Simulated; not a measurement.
Crystal: CsFeF3.

```
CELL_PARAMETERS angstrom
4.31177 0.00000 0.00000
0.00000 4.31177 0.00000
0.00000 0.00000 4.31177
ATOMIC_POSITIONS crystal
Cs 0.00000 0.00000 0.00000
Fe 0.50000 0.50000 0.50000
F 0.50000 0.00000 0.50000
F 0.50000 0.50000 0.00000
F 0.00000 0.50000 0.50000
```

The cell comes from a database or a generator and needn't be the stable form of this composition.

Base run:

```yaml
Program: an electronic-structure code
Functional: PBE
Potentials_or_basis: built-in PAW
Cutoff: "420 eV (not typed: the program's choice for these potentials)"
k_mesh: 5 × 5 × 5
Occupations: fermi-dirac, width 0.05 eV
Spin: collinear spin, ferromagnetic start
Starting_moments: "[0.0, 0.8, 0.0, 0.0, 0.0] μB"
Fixed_moment: 0.8 μB
```

Its results: pressure -4.1 GPa; site moments Cs +0.00; Fe +0.77; F -0.01 μB.

Problem. The run is repeated on the same cell with these changes: fixed moment from 0.8 μB to 3 μB; moments at the start from [0.0, 0.8, 0.0, 0.0, 0.0] to [0.0, 3.0, 0.0, 0.0, 0.0]. What comes out?

Solution. Pressure -2.2 GPa; site moments Cs -0.00; Fe +2.69; F +0.03 μB.

Caveats: the total moment is fixed, so each spin has its own Fermi level; a cell with one magnetic atom can't hold antiferromagnetic order, which such compounds often take; the thresholds are loose for stress.

Cost: of two timed runs behind this (PBE single point; inputs of 5 atoms), the shorter took 2.9 s of wall time and the longer 3.1 s, on 2 threads of Arm Neoverse V1. Launch command: `dft run input.yaml --threads 2 --pin off --max-ram 5632MiB --backend cpu --events-out ev --progress --plain --runs-dir out`. The hosts were shared, and the program was a development build.
